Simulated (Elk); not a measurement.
# CuI (Marshite) in Elk: convergence with gmaxvr

Crystal: CuI (Marshite).

```
I Cu
1.0
     0.00000    3.03150    3.03150
     3.03150    0.00000    3.03150
     3.03150    3.03150    0.00000
I Cu
1 1
Direct
  0.00000 0.00000 0.00000
  0.75000 0.75000 0.75000
```

```yaml
Program: Elk 11.2.3 (patched build)
Task: convergence study
Functional: PBE
Potentials_or_basis: APW+lo
rgkmax: 8
k_mesh: 5 × 5 × 5
Occupations: fermi-dirac, width 0.05 eV
Spin: no spin polarisation
```

These are the settings of the first run; the series varies gmaxvr, with any setting tied to it.

Hardware: 4 threads of Arm Neoverse V2 (shared host).

| gmaxvr | energy less the tightest run, at zero smearing (meV/atom) | SCF cycles | CPU time (s) | peak memory (GiB) |
| --- | --- | --- | --- | --- |
| 8 | -0.04 | 18 | 19 | 0.09 |
| 10 | 0.00 | 18 | 20 | 0.1 |
| 12 | 0.00 | 18 | 20 | 0.11 |
| 14 | 0.00 | 18 | 21 | 0.13 |
| 16 | 0.00 | 18 | 21 | 0.14 |
| 20 | 0.00 | 18 | 22 | 0.2 |
| 24 | 0.00 | 18 | 25 | 0.28 |

Against the tightest run, the energy stays within 1 meV/atom from 8 on. The tightest run that finished is the yardstick and may itself not be fully converged.

Caveat, for the tightest run too: some core charge leaks from the spheres.
